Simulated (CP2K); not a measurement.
Runs of CP2K 2026.2 on SnS2 (Berndtite-2T). It takes space group P-3m1 (No. 164, trigonal). Conventional cell: a = 3.639 Å, b = 3.639 Å, c = 5.868 Å, α = 90.00°, β = 90.00°, γ = 120.00°. Sn (site symmetry -3m) is surrounded by 6 S at 2.56 Å. S (site symmetry 3m) is surrounded by 3 Sn at 2.56 Å. 

```csv
level,potentials or basis,smearing,EPS_DEFAULT,NGRIDS,points a segment of the path (NPOINTS),bands added on the path,CUTOFF of the grids,gap on the mesh (eV),pressure (GPa),largest force (eV/Å)
PBEsol,"POTENTIAL_UZH Sn GTH-PBE-q4, S GTH-PBE-q6; TZVP-MOLOPT-PBE-GTH basis",fermi-dirac 0.05 eV,1.0E-10,4,10,6,450 Ry,1.31,4.5,(c)
r2SCAN,"POTENTIAL_UZH Sn GTH-SCAN-q4, S GTH-SCAN-q6; TZVP-MOLOPT-SCAN-GTH basis",fermi-dirac 0.1 eV,1.0E-9,5,10,4,675 Ry,(a),-2.9,0.57
TB-mBJ,"POTENTIAL_UZH Sn GTH-PBE-q4, S GTH-PBE-q6; TZVP-MOLOPT-PBE-GTH basis",fermi-dirac 0.01 eV,1.0E-9,5,10,6,675 Ry,(b),-,-
LDA,"GTH_POTENTIALS Sn GTH-PADE-q4, S GTH-PADE-q6; TZVP-MOLOPT-PBE-GTH basis",fermi-dirac 0.05 eV,1.0E-9,4,6,4,450 Ry,1.21,-1.1,0.01
```

Alike in all rows: task band structure; no spin polarisation; cell as given; k mesh 8 × 8 × 5.

Estimate the missing entries.

(a) 1.63; (b) 1.82; (c) 0.60.

Caveats: spin-orbit coupling is left out, which moves the levels of the heavy elements; the basis of atomic orbitals isn't converged, which shifts pressures, moduli and gaps; the potentials were made for another functional, which shifts forces and pressure (some runs); this functional lacks dispersion, which binds the layers, so the pressure and a relaxed spacing across them are unreliable (some runs); this is a model potential without an energy functional, so only levels have meaning (some runs).

A k mesh can miss the band edges, and the runs leave out spin-orbit coupling on Sn.

Runs at the PBE level aren't shown here.

Wall time of the runs with 3 atoms in the input: LDA band structure, 10 s; PBEsol band structure, 12 s; r2SCAN band structure, 24 s; TB-mBJ band structure, 56 s. They ran on 2 threads of Arm Neoverse V1. Launch command: `OMP_NUM_THREADS=2 cp2k.psmp -i sns2_bands.inp -o sns2_bands.out`. The times give a sense of scale, and aren't a controlled comparison. The hosts were shared, so the times are rough.
